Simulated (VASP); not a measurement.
# BaFeO3: single point with LDA

The system is BaFeO3.

```
Ba Fe O
1.0
     4.02000    0.00000    0.00000
     0.00000    4.02000    0.00000
     0.00000    0.00000    4.02000
Ba Fe O
1 1 3
Cartesian
  0.0000 0.0000 0.0000
  2.0100 2.0100 2.0100
  2.0100 0.0000 2.0100
  0.0000 2.0100 2.0100
  2.0100 2.0100 0.0000
```

```yaml
Program: VASP 6.6.1
Task: single point
Functional: LDA
Potentials_or_basis: VASP PAW LDA potentials, release 64 (Ba_sv, Fe, O)
Cutoff: 900 eV
k_mesh: 8 × 8 × 8
Occupations: gaussian, width 0.05 eV
Spin: collinear spin, ferromagnetic start
Starting_moments: "[0.0, 3.0, 0.0, 0.0, 0.0] μB"
```

```yaml
Pressure: -16.1 GPa
Band_gap_on_the_k_mesh: none (metal or under the smearing width)
Net_moment: 3.65 μB per cell
Site_moments: Ba +0.02; Fe +2.90; O +0.18 μB
Valence_electrons_inside_the_program's_atomic_spheres: Ba 7.94; Fe 6.85; O 4.90
```

Levels at points of the mesh, in eV from the Fermi level:
Spin up:
| k point | band 16 | band 17 | band 18 | band 19 | band 20 | band 21 | band 22 | band 23 | band 24 |
| --- | --- | --- | --- | --- | --- | --- | --- | --- | --- |
| (0.00, 0.00, 0.00) | -1.58 | -1.58 | -1.58 | -0.73 | -0.73 | -0.73 | 4.72 | 4.72 | 6.12 |
| (0.50, 0.00, 0.00) | -2.15 | -1.42 | -1.42 | -0.64 | -0.64 | 0.15 | 6.63 | 7.19 | 8.03 |
| (0.50, 0.50, 0.00) | -1.28 | -1.17 | -1.05 | -1.05 | -0.66 | 2.14 | 7.45 | 7.74 | 9.34 |
| (0.50, 0.50, 0.50) | -0.58 | -0.54 | -0.54 | -0.54 | 2.14 | 2.14 | 6.29 | 6.29 | 6.29 |
Spin down:
| k point | band 13 | band 14 | band 15 | band 16 | band 17 | band 18 | band 19 | band 20 |
| --- | --- | --- | --- | --- | --- | --- | --- | --- |
| (0.00, 0.00, 0.00) | -1.20 | -0.44 | -0.44 | -0.44 | -0.40 | -0.40 | -0.40 | 0.44 |
| (0.50, 0.00, 0.00) | -2.16 | -2.03 | -1.12 | -1.12 | -0.39 | 0.45 | 1.02 | 1.02 |
| (0.50, 0.50, 0.00) | -2.93 | -1.05 | -1.05 | -0.25 | 0.90 | 0.90 | 1.02 | 1.11 |
| (0.50, 0.50, 0.50) | -2.71 | -0.17 | -0.17 | -0.17 | 1.36 | 1.36 | 1.36 | 3.80 |

It took 3.8 min on 1 thread of Intel(R) Xeon(R) Platinum 8259CL CPU @ 2.50GHz (Skylake/Cascade Lake), with other jobs on the host, peak memory 0.35 GiB.

Caveat: so large a pressure means that the cell lies far from this level's equilibrium, or that cutoff or potentials fall short; a cell with one magnetic atom can't hold antiferromagnetic order, which such compounds often take; semilocal functionals often make such compounds metallic where correlation or magnetic order opens a gap, which also shifts bond lengths. Spin-orbit coupling is left out, which matters for the levels of Ba.
